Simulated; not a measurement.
# Calculated field gradients at the nuclei for PbO

The cell is a COD entry, taken as it stands.

Space group Pbcm (No. 57); a = 5.8931, b = 5.4904, c = 4.7528 Å.

```csv
site,Wyckoff,site symmetry,x,y,z
Pb,4d,..m,0.2297,0.9884,0.2500
O,4d,..m,0.8653,0.0917,0.2500
```

One atom of each set is listed.

The numbers come from a DFT calculation (PBE, plane waves and PAW, scalar-relativistic, 420 eV cutoff, Γ-centred 6×6×7 k-points, Fermi–Dirac smearing 0.01 eV).

C_Q = eQV_zz/h, which is 24.18 MHz for Q = 1 b and V_zz = 10²¹ V/m²; η = (V_xx − V_yy)/V_zz.

¹⁷O: I = 5/2, Q = -25.58 mb. Q values from Pyykkö, Mol. Phys. 116, 1328 (2018).

| site | atoms | first shell | V_zz (10²¹ V/m²) | η | C_Q (MHz) |
| --- | --- | --- | --- | --- | --- |
| Pb | 4 | 4 O at 2.22–2.48 Å | -38.5 | 0.38 | – |
| O | 4 | 4 Pb at 2.22–2.48 Å | 3.43 | 0.27 | -2.12 |

At Pb V_zz points towards the open side of its shell (within 9°).

Pb has no stable isotope with a ground-state quadrupole moment in the table, so no C_Q is given.

At this cell the principal stresses reach 5 GPa in size with PBE, which can matter for small gradients. The largest force is 0.5 eV/Å, so the atoms aren't at the calculated equilibrium and relaxing them would move these values. Spin–orbit coupling is left out, which by the program's warning shifts gradients at and beside heavy atoms such as Pb by some per cent, and by up to a factor of two.

The run behind this (8 atoms in its input) took 71 s of wall time on one thread of Arm Neoverse N1, with a peak memory of 0.62 GiB. Command: `dft run input.yaml --threads 1 --pin off --max-ram 3072MiB --backend cpu --events-out ev --progress --plain --runs-dir out`. The host was shared with other jobs. The program was a development build.
